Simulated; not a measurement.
MgTe: the effect of functional

MgTe:

```xyz
2
Lattice="0.0000 2.9724 2.9724 2.9724 0.0000 2.9724 2.9724 2.9724 0.0000" Properties=species:S:1:pos:R:3 pbc="T T T"
Te    2.9724    2.9724    2.9724
Mg    0.0000    0.0000    0.0000
```

The cell comes from a database or a generator and needn't be the stable form of this composition.

Alike in all runs:

```yaml
Program: an electronic-structure code
Task: single point
Potentials_or_basis: all-electron PAW datasets made for the crystal
k_mesh: 6 × 6 × 6
Occupations: fermi-dirac, width 0.05 eV
Spin: no spin polarisation
```

| functional | cutoff | gap on the mesh (eV) | pressure (GPa) |
| --- | --- | --- | --- |
| PBE | 240 eV (chosen from the basis error) | 0.45 | 0.8 |
| HSE06 | 270 eV (chosen from the basis error) | 1.07 | -0.3 |
| PBE0 | 270 eV (chosen from the basis error) | ? | ? |

Q: What does the run with functional PBE0 give?

A: gap on the mesh 1.72 eV; pressure -0.3 GPa.

Caveats: spin-orbit coupling is left out, which moves the levels of the heavy elements.

A k mesh can miss the band edges.

Wall times with 2 atoms in the input: PBE single point, 4.2 s; PBE0 single point, 3 min; HSE06 single point, 3 min. They ran on one thread of Arm Neoverse V1. Each time covers all that its run computed. The hosts were shared, so the times are rough. The program was a development build.
